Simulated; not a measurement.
## Random displacements in SiO₂

Theory: DFT PBE+D3(BJ), scalar-relativistic, plane waves, PAW. The runs took a 420 eV cutoff, a Γ-centred 6×6×4 mesh and Gaussian smearing (0.05 eV). No spin polarisation. Energies are free energies at this smearing, counted from the undisturbed cell; pressure is positive in compression.

Reference structure (relaxed at this level):

```
Si O
1.0
     4.91528    0.00000    0.00000
    -2.45764    4.25676    0.00000
     0.00000    0.00000    5.42209
Si O
3 6
Direct
  0.46612 0.00000 0.66667
  0.00000 0.46612 0.33333
  0.53388 0.53388 0.00000
  0.27398 0.41015 0.22023
  0.58985 0.86384 0.88690
  0.13616 0.72602 0.55356
  0.41015 0.27398 0.77977
  0.86384 0.58985 0.11310
  0.72602 0.13616 0.44644
```

The atoms are displaced (Å, in the unstrained cell):

```
atom ux uy uz
 Si1   0.033   0.060  -0.033
 Si2   0.133  -0.074  -0.023
 Si3   0.012   0.043   0.031
  O4  -0.113   0.103   0.073
  O5   0.004   0.015  -0.024
  O6  -0.004  -0.053  -0.019
  O7   0.041   0.078   0.037
  O8  -0.035  -0.101   0.019
  O9  -0.071  -0.070  -0.060
```

The cell is not strained.

(1) What are the energy change, the stress and the forces?

Results:

(1) ΔE = 300.4 meV/atom; stress (xx, yy, zz, yz, xz, xy; compression positive) (30.67, -5.31, 5.87, -0.28, -14.01, -2.04) GPa; gap on the mesh 5.50 eV.
| atom | Fx (eV/Å) | Fy | Fz |
| --- | --- | --- | --- |
| Si1 | -2.97 | -2.43 | 1.77 |
| Si2 | -19.57 | 1.81 | 7.76 |
| Si3 | -1.12 | 0.03 | -0.03 |
| O4 | 18.73 | -1.16 | -9.05 |
| O5 | 0.07 | 0.09 | 0.53 |
| O6 | 0.73 | 1.28 | 0.93 |
| O7 | -0.06 | -1.67 | -1.20 |
| O8 | 1.88 | 0.28 | 1.35 |
| O9 | 2.31 | 1.77 | -2.06 |

Cost: 1 run of about 0.18 core-minutes, on Intel Xeon 6975P-C (Granite Rapids) (shared hosts).